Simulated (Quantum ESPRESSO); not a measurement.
Input of a Quantum ESPRESSO 7.5 run:

The input pw.in:

```
&CONTROL
  calculation = 'scf'
  prefix = 'pwscf'
  outdir = './tmp'
  pseudo_dir = './pseudo'
  tprnfor = .true.
  tstress = .true.
  disk_io = 'low'
/
&SYSTEM
  ibrav = 0
  celldm(1) = 8
  nat = 2
  ntyp = 2
  ecutwfc = 56
  ecutrho = 448
  nbnd = 25
  occupations = 'smearing'
  smearing = 'fd'
  degauss = 0.00367493
/
&ELECTRONS
  conv_thr = 4d-10
  electron_maxstep = 120
  mixing_beta = 0.5
/
ATOMIC_SPECIES
Pd   106.4200 pd_pbesol_v1.4.uspp.F.UPF
Cu    63.5460 cu_pbesol_v1.2.uspp.F.UPF
CELL_PARAMETERS alat
  0.3199723491703   0.1847361219187   0.9965836381636
 -0.3199723491703   0.1847361219187   0.9965836381636
  0.0000000000000  -0.3694722438611   0.9965836381636
ATOMIC_POSITIONS crystal
Pd     0.5000000000    0.5000000000    0.5000000000
Cu     0.0000000000    0.0000000000    0.0000000000
K_POINTS automatic
11 11 11 0 0 0
```

Contents of bands.in:

```
&CONTROL
  calculation = 'bands'
  prefix = 'pwscf'
  outdir = './tmp'
  pseudo_dir = './pseudo'
  disk_io = 'low'
  verbosity = 'high'
/
&SYSTEM
  ibrav = 0
  celldm(1) = 8
  nat = 2
  ntyp = 2
  ecutwfc = 56
  ecutrho = 448
  nbnd = 25
  occupations = 'smearing'
  smearing = 'fd'
  degauss = 0.00367493
/
&ELECTRONS
  conv_thr = 1d-08
  electron_maxstep = 120
  mixing_beta = 0.5
  diago_full_acc = .true.
  startingwfc = 'random'
/
ATOMIC_SPECIES
Pd   106.4200 pd_pbesol_v1.4.uspp.F.UPF
Cu    63.5460 cu_pbesol_v1.2.uspp.F.UPF
CELL_PARAMETERS alat
  0.3199723491703   0.1847361219187   0.9965836381636
 -0.3199723491703   0.1847361219187   0.9965836381636
  0.0000000000000  -0.3694722438611   0.9965836381636
ATOMIC_POSITIONS crystal
Pd     0.5000000000    0.5000000000    0.5000000000
Cu     0.0000000000    0.0000000000    0.0000000000
K_POINTS crystal
60
 0.0000000000  0.0000000000  0.0000000000 1
 0.0625000000  0.0000000000  0.0000000000 1
 0.1250000000  0.0000000000  0.0000000000 1
 0.1875000000  0.0000000000  0.0000000000 1
 0.2500000000  0.0000000000  0.0000000000 1
 0.3125000000  0.0000000000  0.0000000000 1
 0.3750000000  0.0000000000  0.0000000000 1
 0.4375000000  0.0000000000  0.0000000000 1
 0.5000000000  0.0000000000  0.0000000000 1
 0.5000000000  0.0379149091 -0.0379149091 1
 0.5000000000  0.0758298183 -0.0758298183 1
 0.5000000000  0.1137447274 -0.1137447274 1
 0.5000000000  0.1516596365 -0.1516596365 1
 0.5000000000  0.1895745457 -0.1895745457 1
 0.8104254543  0.5000000000  0.1895745457 1
 0.7759337372  0.5000000000  0.2240662628 1
 0.7414420200  0.5000000000  0.2585579800 1
 0.7069503029  0.5000000000  0.2930496971 1
 0.6724585857  0.5000000000  0.3275414143 1
 0.6379668686  0.5000000000  0.3620331314 1
 0.6034751514  0.5000000000  0.3965248486 1
 0.5689834343  0.5000000000  0.4310165657 1
 0.5344917171  0.5000000000  0.4655082829 1
 0.5000000000  0.5000000000  0.5000000000 1
 0.3750000000  0.3750000000  0.3750000000 1
 0.2500000000  0.2500000000  0.2500000000 1
 0.1250000000  0.1250000000  0.1250000000 1
 0.0000000000  0.0000000000  0.0000000000 1
 0.0313442975  0.0000000000 -0.0313442975 1
 0.0626885951  0.0000000000 -0.0626885951 1
 0.0940328926  0.0000000000 -0.0940328926 1
 0.1253771901  0.0000000000 -0.1253771901 1
 0.1567214877  0.0000000000 -0.1567214877 1
 0.1880657852  0.0000000000 -0.1880657852 1
 0.2194100827  0.0000000000 -0.2194100827 1
 0.2507543802  0.0000000000 -0.2507543802 1
 0.2820986778  0.0000000000 -0.2820986778 1
 0.3134429753  0.0000000000 -0.3134429753 1
 0.3447872728  0.0000000000 -0.3447872728 1
 0.6552127272  0.3447872728  0.0000000000 1
 0.6241701817  0.3758298183  0.0000000000 1
 0.5931276363  0.4068723637  0.0000000000 1
 0.5620850909  0.4379149091  0.0000000000 1
 0.5310425454  0.4689574546  0.0000000000 1
 0.5000000000  0.5000000000  0.0000000000 1
 0.6552127272  0.6552127272  0.1895745457 1
 0.6396914544  0.6396914544  0.2206170911 1
 0.6241701817  0.6241701817  0.2516596365 1
 0.6086489090  0.6086489090  0.2827021820 1
 0.5931276363  0.5931276363  0.3137447274 1
 0.5776063636  0.5776063636  0.3447872728 1
 0.5620850909  0.5620850909  0.3758298183 1
 0.5465638181  0.5465638181  0.4068723637 1
 0.5310425454  0.5310425454  0.4379149091 1
 0.5155212727  0.5155212727  0.4689574546 1
 0.5000000000  0.5000000000  0.5000000000 1
 0.5000000000  0.0000000000  0.0000000000 1
 0.6034751514  0.1149290909  0.1149290909 1
 0.7069503029  0.2298581819  0.2298581819 1
 0.8104254543  0.3447872728  0.3447872728 1
```

Potentials or basis: GBRV 1.5 PBEsol.

Run with:

```console
$ OMP_NUM_THREADS=1 mpirun -n 2 pw.x -nk 2 -in pw.in > pw.out
$ OMP_NUM_THREADS=1 mpirun -n 2 pw.x -nk 2 -in bands.in > bands.out
```

Problem. Estimate the band gap on the k mesh.

Solution. None (metal or under the smearing width).

Problem. Estimate the pressure.

Solution. -3.6 GPa.

Stress tensor (GPa, compression positive):
```
-3.87  0.00  0.00
 0.00 -3.87  0.00
 0.00  0.00 -3.01
```

Timing: the PBEsol band structure behind this (2 atoms in its input) took 2.8 min of wall time on 2 MPI ranks of Arm Neoverse V1. The host was shared with other jobs, which can slow a run.
